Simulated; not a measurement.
## CaCl2: strain energy, fitted

CaCl2, Pnnm, a = 6.251 Å, b = 6.490 Å, c = 4.153 Å. The program: r2SCAN, PAW, 500 eV, Γ-centred 4×4×6 mesh on 6 atoms, Gaussian smearing 0.02 eV; no spin polarisation. Series: biaxial strain in the a-b plane, c and atoms relaxed; x is the strain in per cent. y is the free energy over the unstrained cell, V0 = 28.079 Å³/atom.

```tsv
x (%)	y (meV/atom)
-3.0	7.65
-2.0	3.28
-1.0	?
0.0	0.00
1.0	0.80
2.0	3.12
3.0	6.96
```

Problem. Fit y = c2 x² + c3 x³ to the other rows, turn c2 into a modulus, and predict the missing energy.

Solution. Least squares on the rows shown. y = 0.8098 x² − 0.01255 x³. In eV per unit strain² c2 is 8.098; M is the biaxial modulus (E = M V0 ε²): 8.098 × 160.2 / (28.079) = 46 GPa. The unstrained cell keeps some stress along the strain, worth a slope of 0.04 meV/atom per %, which the form leaves out. At x = -1.0 the fit asked for gives 0.82 meV/atom. The run gave 0.78 meV/atom, so the fit is 0.04 meV/atom too high, within twice the rms miss on the fitted rows (0.03 meV/atom).

Timing: 14 of the runs behind this (inputs of 6 atoms) took 23 s to 1.7 min of wall time each (median 73 s), on one thread of Arm Neoverse V2. The hosts were shared with other jobs. The program was a development build.
